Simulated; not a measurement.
**Al2ZnSe4: the cell at several levels of theory**

Aim: relax the published phase of Al2ZnSe4 (I-4) with PBE and r2SCAN and see how far the functionals disagree on the cell.

Program: an electronic-structure code. PAW datasets, plane waves, zero pressure. Computed at 0 K without zero-point motion; spin polarisation is off.

### 1 Starting point

It is tetragonal, I-4 (No. 82); a = 5.503 Å, c = 10.900 Å in the conventional setting, 23.58 Å³ an atom. Around Al lie 4 Se at 2.38 Å; around Zn lie 4 Se at 2.44 Å; around Se lie 2 Al at 2.38 Å and 1 Zn at 2.44 Å.

Coordinates:

Space group I-4 (No. 82). a = 5.503 Å, b = 5.503 Å, c = 10.900 Å, α = 90.00°, β = 90.00°, γ = 90.00°
```json
{"atom": "Al", "site": "2c", "symmetry": "-4..", "x": "0.0000", "y": "0.5000", "z": "0.2500"}
{"atom": "Al", "site": "2b", "symmetry": "-4..", "x": "0.5000", "y": "0.5000", "z": "0.0000"}
{"atom": "Zn", "site": "2a", "symmetry": "-4..", "x": "0.0000", "y": "0.0000", "z": "0.0000"}
{"atom": "Se", "site": "8g", "symmetry": "1", "x": "0.2600", "y": "0.2500", "z": "0.1300"}
```

### 2 PBE: cell and atoms

input.yaml reads:

```yaml
crystal:
  lattice:
    - [-2.7515, 2.7515, 5.45]
    - [2.7515, -2.7515, 5.45]
    - [2.7515, 2.7515, -5.45]
  atoms:
    - { symbol: Al, position: [0.75, 0.25, 0.5] }
    - { symbol: Al, position: [0.5, 0.5, 0.0] }
    - { symbol: Zn, position: [0.0, 0.0, 0.0] }
    - { symbol: Se, position: [0.38, 0.39, 0.51] }
    - { symbol: Se, position: [0.61, 0.12, 0.99] }
    - { symbol: Se, position: [0.88, 0.87, 0.49] }
    - { symbol: Se, position: [0.13, 0.62, 0.01] }
kpoints:
  mp_grid: { grid: [6, 6, 6] }
hamiltonian:
  xc: pbe
scf:
  occupations: { method: fermi_dirac, width: 0.02 }
relax:
  f_tol: 0.005
  cell: {}
```

Command:

```bash
> dft run input.yaml --threads 2 --pin off --max-ram 29491MiB --backend cpu --events-out ev --progress --plain --runs-dir out
```

Output:

```text
Engine: dft, x86_64-unknown-linux-gnu
Pseudopotentials: kind: paw
Pseudopotential: Al, paw, valence charge 3, recommended cutoff 420 eV (normal), Al.paw
Pseudopotential: Zn, paw, valence charge 12, recommended cutoff 420 eV (normal), Zn.paw
Pseudopotential: Se, paw, valence charge 16, recommended cutoff 420 eV (normal), Se.paw
Functional definition: PBE
  parameter kappa = 0.804
  parameter beta = 0.06672455060314922
  exchange = pbe_x(kappa = kappa, mu = beta*pi^2/3)
  correlation = pbe_c(beta = beta)
Crystal: 7 atoms, lattice volume = 165.042 Å³
Basis set: ecut = 420 eV, 3219 PW (Γ), exchange–correlation on 90×90×90 points (8 copies of the dense FFT grid, shifted against one another)
Bands: 50, of which v1, the nominal top of the filled ones, is band 41 counted from 1 (40 counted from 0)
Symmetry: 4 space group operations
Space group: I-4 (ITA 82), of the structure as read, at distance tolerance 5.5e-5 Å
k-points: 36 of 216 (time reversal used)
Non-local potential: Al, projectors of the file, l = 0: 2, l = 1: 2, l = 2: 1
Non-local potential: Zn, projectors of the file, l = 0: 2, l = 1: 2, l = 2: 3, l = 3: 1
Non-local potential: Se, projectors of the file, l = 0: 2, l = 1: 2, l = 2: 3, l = 3: 1
PAW form: soft (Blöchl's): semilocal exchange-correlation on the pseudo side does not see the compensation charge
PAW one-centre angular grid: Al, 110 points (default); XC on 64 Gauss nodes
PAW one-centre angular grid: Zn, 590 points (default); XC on 64 Gauss nodes
PAW one-centre angular grid: Se, 590 points (default); XC on 64 Gauss nodes
Initial density: superposition of atomic densities (neutral atoms: chi_scale 0, normalization atom), corrected by the library's trained network
Initial wavefunctions: pseudopotential atomic-orbital guess
Functional: x = pbe(κ = 0.804, μ = 0.2195149727645171), c = pbe(β = 0.06672455060314922)
SCF iter   1: F=—  HF=-26276.062407 eV  |F-HF|=—  |Δ(HF+E_count)|=         —  Δρ=6.74e-4  dr2=5.64e-4  ethr=1.77e-3  ⟨swp⟩=7.3  Hψ=7344  notcnv=0  defer=1
preconditioner: auto → Resta (q_TF=auto, 2.428 Å⁻¹)  ε∞=4.3  [insulator: Δε(μ)=2.416 eV  Ē_g=10.319 eV  σ=0.020 eV  W_gap=1.00  n_scr=36 (ndim 8)  ℏωp=18.7 eV  f_vac=0.037  D(μ)=0.00/eV (n_scr^D=0)  ε∞_Penn≈4.3]
SCF iter   2: F=—  HF=-26276.062799 eV  |F-HF|=—  |Δ(HF+E_count)|=   3.92e-4  Δρ=3.92e-4  dr2=1.94e-4  ethr=6.88e-7  ⟨swp⟩=2.0  Hψ=3644  notcnv=0  defer=73
SCF iter   3: F=—  HF=-26276.062937 eV  |F-HF|=—  |Δ(HF+E_count)|=   1.37e-4  Δρ=1.85e-4  dr2=3.94e-5  ethr=2.37e-7  ⟨swp⟩=2.0  Hψ=3163  notcnv=0  defer=73
SCF iter   4: F=—  HF=-26276.063027 eV  |F-HF|=—  |Δ(HF+E_count)|=   9.07e-5  Δρ=5.24e-5  dr2=4.88e-6  ethr=4.80e-8  ⟨swp⟩=2.0  Hψ=2443  notcnv=0  defer=73
SCF iter   5: F=—  HF=-26276.063031 eV  |F-HF|=—  |Δ(HF+E_count)|=   3.27e-6  Δρ=5.02e-5  dr2=2.79e-6  ethr=5.95e-9  ⟨swp⟩=2.0  Hψ=3163  notcnv=0  defer=73
SCF iter   6: F=—  HF=-26276.063030 eV  |F-HF|=—  |Δ(HF+E_count)|=   9.57e-7  Δρ=1.27e-5  dr2=3.18e-7  ethr=3.40e-9  ⟨swp⟩=2.0  Hψ=2299  notcnv=0  defer=73
SCF iter   7: F=-26276.063030 eV  HF=-26276.063030 eV  |F-HF|=1.75e-8  |Δ(HF+E_count)|=   2.38e-7  Δρ=2.44e-6  dr2=1.31e-8  ethr=1.22e-10  ⟨swp⟩=4.1  Hψ=6374  notcnv=0
SCF 1 converged in 7 iterations: F = -26276.063030 eV  dr2 = 1.31e-8
relax step   1: F+E_penalty+E_count = -26276.06302986 eV  Δ(F+E_penalty+E_count) = +0.000e0 eV  max|allowed force component| = 2.874e-1 eV/Å  Δτ_max = 0.0000 Å  P = +3.945 GPa  Ω = 165.042 Å³  (7 SCF iters, dr2 threshold 1.00e-7 eV, accepted)
Crystal: 7 atoms, lattice volume = 172.556 Å³
Basis set: ecut = 420 eV, 3427 PW (Γ), exchange–correlation on 90×90×90 points (8 copies of the dense FFT grid, shifted against one another)
Initial density: handed on by an earlier stage of this run
Initial wavefunctions: those handed on with the density
iter 1 solved again at ethr=1.10e-5 eV; its pass at ethr=3.10e-3 eV (dr2=9.02e-3 eV) is discarded
SCF iter   1: F=—  HF=-26276.186052 eV  |F-HF|=—  |Δ(HF+E_count)|=         —  Δρ=1.89e-3  dr2=9.05e-3  ethr=1.10e-5  ⟨swp⟩=2.9  Hψ=9901  notcnv=0
preconditioner: auto → Resta (q_TF=auto, 2.410 Å⁻¹)  ε∞=4.3  [insulator: Δε(μ)=2.204 eV  Ē_g=10.077 eV  σ=0.020 eV  W_gap=1.00  n_scr=36 (ndim 8)  ℏωp=18.3 eV  f_vac=0.051  D(μ)=0.00/eV (n_scr^D=0)  ε∞_Penn≈4.3]
SCF iter   2: F=—  HF=-26276.184080 eV  |F-HF|=—  |Δ(HF+E_count)|=   1.97e-3  Δρ=1.16e-3  dr2=3.32e-3  ethr=1.10e-5  ⟨swp⟩=2.0  Hψ=2066  notcnv=0
SCF iter   3: F=—  HF=-26276.183826 eV  |F-HF|=—  |Δ(HF+E_count)|=   2.54e-4  Δρ=3.55e-4  dr2=2.27e-4  ethr=4.05e-6  ⟨swp⟩=2.0  Hψ=2851  notcnv=0
SCF iter   4: F=—  HF=-26276.183835 eV  |F-HF|=—  |Δ(HF+E_count)|=   9.63e-6  Δρ=2.46e-4  dr2=7.48e-5  ethr=2.77e-7  ⟨swp⟩=2.5  Hψ=3326  notcnv=0
SCF iter   5: F=—  HF=-26276.183866 eV  |F-HF|=—  |Δ(HF+E_count)|=   3.07e-5  Δρ=6.70e-5  dr2=1.08e-5  ethr=9.12e-8  ⟨swp⟩=2.0  Hψ=2412  notcnv=0
SCF iter   6: F=—  HF=-26276.183877 eV  |F-HF|=—  |Δ(HF+E_count)|=   1.16e-5  Δρ=2.72e-5  dr2=2.26e-6  ethr=1.32e-8  ⟨swp⟩=2.0  Hψ=3276  notcnv=0
SCF iter   7: F=-26276.183882 eV  HF=-26276.183881 eV  |F-HF|=3.17e-7  |Δ(HF+E_count)|=   3.76e-6  Δρ=8.85e-6  dr2=1.50e-7  ethr=8.54e-10  ⟨swp⟩=4.8  Hψ=6278  notcnv=0
SCF 2 converged in 7 iterations: F = -26276.183882 eV  dr2 = 1.50e-7
relax step   2: F+E_penalty+E_count = -26276.18388157 eV  Δ(F+E_penalty+E_count) = -1.209e-1 eV  max|allowed force component| = 7.347e-2 eV/Å  Δτ_max = 0.0149 Å  P = +0.658 GPa  Ω = 172.556 Å³  energy of the carried Pulay correction = -1.440e-3 eV  (7 SCF iters, dr2 threshold 7.00e-7 eV, accepted)
Crystal: 7 atoms, lattice volume = 173.167 Å³
iter 1 solved again at ethr=1.62e-6 eV; its pass at ethr=3.10e-3 eV (dr2=1.33e-3 eV) is discarded
SCF iter   1: F=—  HF=-26276.189252 eV  |F-HF|=—  |Δ(HF+E_count)|=         —  Δρ=1.13e-3  dr2=1.20e-3  ethr=1.62e-6  ⟨swp⟩=2.8  Hψ=8308  notcnv=0
preconditioner: auto → Resta (q_TF=auto, 2.409 Å⁻¹)  ε∞=4.3  [insulator: Δε(μ)=2.153 eV  Ē_g=10.035 eV  σ=0.020 eV  W_gap=1.00  n_scr=36 (ndim 8)  ℏωp=18.3 eV  f_vac=0.043  D(μ)=0.00/eV (n_scr^D=0)  ε∞_Penn≈4.3]
SCF iter   2: F=—  HF=-26276.189091 eV  |F-HF|=—  |Δ(HF+E_count)|=   1.62e-4  Δρ=5.98e-4  dr2=3.62e-4  ethr=1.47e-6  ⟨swp⟩=2.5  Hψ=2480  notcnv=0
SCF iter   3: F=—  HF=-26276.189119 eV  |F-HF|=—  |Δ(HF+E_count)|=   2.79e-5  Δρ=2.05e-4  dr2=4.99e-5  ethr=4.41e-7  ⟨swp⟩=2.8  Hψ=3115  notcnv=0
SCF iter   4: F=—  HF=-26276.189098 eV  |F-HF|=—  |Δ(HF+E_count)|=   2.01e-5  Δρ=7.74e-5  dr2=9.27e-6  ethr=6.09e-8  ⟨swp⟩=3.0  Hψ=3456  notcnv=0
SCF iter   5: F=—  HF=-26276.189098 eV  |F-HF|=—  |Δ(HF+E_count)|=   2.22e-8  Δρ=2.21e-5  dr2=1.01e-6  ethr=1.13e-8  ⟨swp⟩=2.0  Hψ=2436  notcnv=0
SCF iter   6: F=-26276.189099 eV  HF=-26276.189099 eV  |F-HF|=1.92e-7  |Δ(HF+E_count)|=   2.37e-7  Δρ=9.34e-6  dr2=2.17e-7  ethr=8.54e-10  ⟨swp⟩=4.0  Hψ=6372  notcnv=0
SCF 3 converged in 6 iterations: F = -26276.189099 eV  dr2 = 2.17e-7
relax step   3: F+E_penalty+E_count = -26276.18909885 eV  Δ(F+E_penalty+E_count) = -5.217e-3 eV  max|allowed force component| = 1.488e-2 eV/Å  Δτ_max = 0.0204 Å  P = +0.078 GPa  Ω = 173.167 Å³  energy of the carried Pulay correction = -1.554e-3 eV  (6 SCF iters, dr2 threshold 7.00e-7 eV, accepted)
Crystal: 7 atoms, lattice volume = 173.902 Å³
iter 1 solved again at ethr=3.67e-7 eV; its pass at ethr=3.10e-3 eV (dr2=3.01e-4 eV) is discarded
SCF iter   1: F=—  HF=-26276.189433 eV  |F-HF|=—  |Δ(HF+E_count)|=         —  Δρ=4.68e-4  dr2=2.95e-4  ethr=3.67e-7  ⟨swp⟩=2.1  Hψ=8275  notcnv=0
preconditioner: auto → Resta (q_TF=auto, 2.407 Å⁻¹)  ε∞=4.3  [insulator: Δε(μ)=2.153 eV  Ē_g=10.025 eV  σ=0.020 eV  W_gap=1.00  n_scr=36 (ndim 8)  ℏωp=18.2 eV  f_vac=0.044  D(μ)=0.00/eV (n_scr^D=0)  ε∞_Penn≈4.3]
SCF iter   2: F=—  HF=-26276.189374 eV  |F-HF|=—  |Δ(HF+E_count)|=   5.88e-5  Δρ=2.47e-4  dr2=7.65e-5  ethr=3.60e-7  ⟨swp⟩=2.0  Hψ=2412  notcnv=0
SCF iter   3: F=—  HF=-26276.189380 eV  |F-HF|=—  |Δ(HF+E_count)|=   5.91e-6  Δρ=1.15e-4  dr2=1.66e-5  ethr=9.32e-8  ⟨swp⟩=2.0  Hψ=2556  notcnv=0
SCF iter   4: F=—  HF=-26276.189395 eV  |F-HF|=—  |Δ(HF+E_count)|=   1.49e-5  Δρ=3.89e-5  dr2=2.54e-6  ethr=2.03e-8  ⟨swp⟩=2.0  Hψ=2412  notcnv=0
SCF iter   5: F=—  HF=-26276.189396 eV  |F-HF|=—  |Δ(HF+E_count)|=   7.03e-7  Δρ=6.80e-6  dr2=1.35e-7  ethr=3.09e-9  ⟨swp⟩=2.0  Hψ=2556  notcnv=0
SCF iter   6: F=-26276.189396 eV  HF=-26276.189396 eV  |F-HF|=1.47e-8  |Δ(HF+E_count)|=   9.94e-8  Δρ=2.50e-6  dr2=1.36e-8  ethr=2.32e-11  ⟨swp⟩=3.0  Hψ=7452  notcnv=0
SCF 4 converged in 6 iterations: F = -26276.189396 eV  dr2 = 1.36e-8
relax step   4: F+E_penalty+E_count = -26276.18939607 eV  Δ(F+E_penalty+E_count) = -2.972e-4 eV  max|allowed force component| = 3.606e-3 eV/Å  Δτ_max = 0.0077 Å  P = -0.019 GPa  Ω = 173.902 Å³  energy of the carried Pulay correction = -1.691e-3 eV  (6 SCF iters, dr2 threshold 1.90e-8 eV, accepted)
Basis set: ecut = 420 eV, 3427 PW (Γ), exchange–correlation on 96×96×96 points (8 copies of the dense FFT grid, shifted against one another)
Initial wavefunctions: pseudopotential atomic-orbital guess (no wavefunctions were taken with the density)
iter 1 solved again at ethr=5.80e-8 eV; its pass at ethr=3.10e-3 eV (dr2=4.76e-5 eV) is discarded
SCF iter   1: F=—  HF=-26276.169035 eV  |F-HF|=—  |Δ(HF+E_count)|=         —  Δρ=7.24e-4  dr2=2.76e-5  ethr=5.80e-8  ⟨swp⟩=3.0  Hψ=12111  notcnv=0
preconditioner: auto → Resta (q_TF=auto, 2.407 Å⁻¹)  ε∞=4.3  [insulator: Δε(μ)=2.153 eV  Ē_g=10.031 eV  σ=0.020 eV  W_gap=1.00  n_scr=36 (ndim 8)  ℏωp=18.2 eV  f_vac=0.044  D(μ)=0.00/eV (n_scr^D=0)  ε∞_Penn≈4.3]
SCF iter   2: F=—  HF=-26276.185627 eV  |F-HF|=—  |Δ(HF+E_count)|=   1.66e-2  Δρ=3.67e-4  dr2=6.97e-6  ethr=3.37e-8  ⟨swp⟩=2.0  Hψ=2771  notcnv=0
SCF iter   3: F=—  HF=-26276.190990 eV  |F-HF|=—  |Δ(HF+E_count)|=   5.36e-3  Δρ=7.88e-5  dr2=8.32e-7  ethr=8.50e-9  ⟨swp⟩=2.0  Hψ=2556  notcnv=0
SCF iter   4: F=—  HF=-26276.191215 eV  |F-HF|=—  |Δ(HF+E_count)|=   2.25e-4  Δρ=2.53e-5  dr2=3.04e-7  ethr=1.01e-9  ⟨swp⟩=2.0  Hψ=2420  notcnv=0
SCF iter   5: F=—  HF=-26276.191230 eV  |F-HF|=—  |Δ(HF+E_count)|=   1.57e-5  Δρ=9.31e-6  dr2=7.93e-8  ethr=3.71e-10  ⟨swp⟩=2.5  Hψ=2976  notcnv=0
SCF iter   6: F=—  HF=-26276.191233 eV  |F-HF|=—  |Δ(HF+E_count)|=   2.51e-6  Δρ=3.05e-6  dr2=2.19e-8  ethr=9.67e-11  ⟨swp⟩=2.0  Hψ=2412  notcnv=0
SCF iter   7: F=—  HF=-26276.191233 eV  |F-HF|=—  |Δ(HF+E_count)|=   1.68e-7  Δρ=7.17e-7  dr2=1.61e-9  ethr=2.67e-11  ⟨swp⟩=2.0  Hψ=2556  notcnv=0
SCF iter   8: F=-26276.191233 eV  HF=-26276.191233 eV  |F-HF|=2.07e-10  |Δ(HF+E_count)|=   4.06e-9  Δρ=2.25e-7  dr2=6.31e-11  ethr=1.00e-12  ⟨swp⟩=3.0  Hψ=7433  notcnv=0
SCF 5 converged in 8 iterations: F = -26276.191233 eV  dr2 = 6.31e-11
relax step   5: F+E_penalty+E_count = -26276.19123317 eV  Δ(F+E_penalty+E_count) = -1.837e-3 eV  max|allowed force component| = 3.448e-3 eV/Å  Δτ_max = 0.0000 Å  P = -0.013 GPa  Ω = 173.902 Å³  stress off target by 2.07e-2 GPa  SCF on the basis re-selected at this cell (its energy is not comparable with the rows above)  (8 SCF iters)
basis re-selected at this cell: Δ(F+E_penalty+E_count) = -1.837e-3 eV, ΔP = +0.005 GPa vs the last step (what re-selecting the basis moved, of the pressure what is left beyond the Pulay correction that the steps carried, after the strain that the cell walked since its last selection, with what the two solves' SCF thresholds leave and, on support functions, any second-order correction that the steps lacked; it is no measure of the basis error at this ecutwfc). The dense FFT grid was sized anew with the basis: this SCF ran on 48×48×48 points, the steps before it on 45×45×45, so part of this shift can come from that change (see relax.cell in the input reference). This SCF's stress stands 2.07e-2 GPa from its target on what of the cell is left free (relax.cell.stress_tol is 5.00e-2 GPa) and its largest allowed force component is 3.45e-3 eV/Å (relax.f_tol is 5.00e-3 eV/Å): within both
SCF converged after 8 iterations
Free energy (F): -26276.191233 eV
Harris-Foulkes:  -26276.191233 eV  (|F-HF|=2.07e-10)
Internal energy: -26276.191233 eV  (E = F + TS)
E sigma→0 (E₀):  -26276.191233 eV
Fermi energy:    6.382900 eV
--- Per-component energies (eV) ---
  E_band       = -1629.749957
  E_kinetic    = 650.814341
  E_local      = -12837.103204  (includes V_loc(G=0)·N_el)
  E_nonlocal   = -1749.389107
  E_hartree    = 6167.923134
  E_xc         = -633.139443
  E_vxc        = -502.052960  (∫ρ·V_xc dr)
  E_paw        = -10407.505094  (= ΣΔE_a)
  E_vpaw       = 472.137595  (= ΣTr[D̂ρ^β])
  E_aug_tail   = -0.002726  (compensation charges beyond the density's cutoff)
  E_ewald      = -7467.789134
  E_smearing   = -0.000000  (= −TS)
  E_closure    = 0.000000  (closes the sum)
  Σ components = -26276.191233   (vs F -26276.191233, Δ=0.00e0)
--- Forces (eV/Å), atoms counted from 1 ---
  atom   1  Al    -0.00000000    -0.00000000     0.00000000
  atom   2  Al     0.00000000     0.00000000     0.00000000
  atom   3  Zn     0.00000000    -0.00000000     0.00000000
  atom   4  Se    -0.00169403     0.00166668     0.00344767
  atom   5  Se     0.00166668     0.00169403    -0.00344767
  atom   6  Se     0.00169403    -0.00166668     0.00344767
  atom   7  Se    -0.00166668    -0.00169403    -0.00344767
  max |Σ_I F_I| component: 1.26e-17 eV/Å
--- Stress (GPa, compression-positive) ---
       -0.009174      -0.000003      -0.000000
        0.000003      -0.009174      -0.000000
       -0.000000      -0.000000      -0.020715
  P = ⅓ Tr σ = -0.0130 GPa (-0.130 kbar)
--- Relaxed structure (4 steps of the walk, 4 accepted, 1 SCFs on fresh bases) ---
  F+E_penalty+E_count = -26276.19123317 eV   max|allowed force component| = 3.448e-3 eV/Å   (the final SCF, on the basis selected at the relaxed cell)
  cell:  # Å, volume = 173.9022 Å³
    - [-2.813024667558787, 2.813024667558787, 5.494118124030801]
    - [2.813024667558787, -2.813024667558787, 5.494118124030801]
    - [2.813024667558787, 2.813024667558787, -5.494118124030801]
  atoms:
    - { symbol: Al, position: [0.75, 0.24999999999999997, 0.5] }
    - { symbol: Al, position: [0.49999999999999994, 0.49999999999999994, -9.006637813020436e-20] }
    - { symbol: Zn, position: [-6.733081488018183e-20, 2.273556325002445e-20, -9.006637813020473e-20] }
    - { symbol: Se, position: [0.38019361283845876, 0.394681297902993, 0.5109735898161605] }
    - { symbol: Se, position: [0.6053187020970068, 0.11629229191316742, 0.9855123149354655] }
    - { symbol: Se, position: [0.8837077080868325, 0.8692200230222982, 0.4890264101838395] }
    - { symbol: Se, position: [0.1307799769777017, 0.6198063871615411, 0.014487685064534211] }
```

Run time: 50 s. Hardware: 2 threads of AMD EPYC 7R13 (Zen 3), shared host; peak memory 0.73 GiB.

The path of the relaxation:

```tsv
step	energy change (meV/atom)	largest force (eV/Å)	pressure (GPa)	volume (Å³/atom)
1	0.0	0.2874	3.94	23.577
2	-17.3	0.0735	0.66	24.651
3	-18.0	0.0149	0.08	24.738
4	-18.1	0.0036	-0.02	24.843
5	-18.3	0.0034	-0.01	24.843
```

Step 5 solves the same cell on a plane-wave basis chosen anew, so the energy can jump there without a move.

The table lists every geometry solved, with passes on a fresh basis, whose energies don't compare exactly with the rows above.

|  | before | after | change |
| --- | --- | --- | --- |
| a (Å) | 5.503 | 5.626 | +2.24 % |
| c (Å) | 10.900 | 10.988 | +0.81 % |
| volume (Å³/atom) | 23.577 | 24.843 | +5.37 % |
| shortest distance (Å) | 2.376 | 2.424 | +2.01 % |
| space group | I-4 | I-4 | same |

(Part 1 of 2 ends here.)
